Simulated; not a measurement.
A (111) slab of MoW (Cmmm (No. 65)), 5 planes, outer planes MoW (top) and MoW (bottom), with 10 atoms (Mo5W5) in a surface cell of A = 14.235 Å², as cut from the bulk:

```xyz
10
Lattice="2.7481 0.0000 0.0000 -0.9165 5.1801 0.0000 0.0000 0.0000 23.9738" Properties=species:S:1:pos:R:3 pbc="T T T"
Mo    0.0000    3.8843    7.5000
W     1.8323    1.2943    7.5000
Mo    0.9165    2.5886    9.7435
W    -0.9158    5.1786    9.7435
Mo    1.8331    1.2928   11.9869
W     0.0008    3.8829   11.9869
Mo   -0.9150    5.1772   14.2304
W     0.9173    2.5871   14.2304
Mo    0.0015    3.8814   16.4738
W     1.8338    1.2914   16.4738
```

Computed with an electronic-structure code, DFT PBE, scalar-relativistic, plane waves, PAW. Plane waves to 420 eV, a k mesh through Γ of 13×7×1 on the computed 10-atom cell and Gaussian smearing (0.10 eV); no spin polarisation.

Against the same 10 atoms in the bulk, the slab as cut lies 5.563 eV higher and the relaxed slab 5.429 eV higher.

(1) Work out the surface energy before and after relaxation.

(2) What is the ideal work of this cut, per area?

Answers

(1) The slab has two faces, so γ = (E_slab − N·E_bulk)/(2A), the mean of both. As cut: 5.563/(2 × 14.235) = 0.1954 eV/Å², and 1 eV/Å² = 16.02 J/m², so γ = 3.13 J/m². Relaxed: 5.429/(2 × 14.235) = 0.1907 eV/Å² = 3.05 J/m². Relaxation recovers 2 % of the cost of cutting.

(2) Griffith's ideal work is 2γ: 6.26 J/m² if the new faces stay rigid, 6.11 J/m² if they relax. One thickness was run, 5 planes, so γ can still shift with it.

Wall times, where recorded: PBE single point (2 runs, 2 to 10 atoms), 10 to 65 s each; PBE cell relaxation (2 atoms), 1.8 min; PBE relaxation (10 atoms), 8.7 min. They ran on one thread (processor not recorded). Launch command of the longest: `dft run input.yaml --threads 1 --pin off --max-ram 3072MiB --backend cpu --events-out ev --progress --plain --runs-dir out`. This isn't a like-for-like benchmark. The program was a development build.
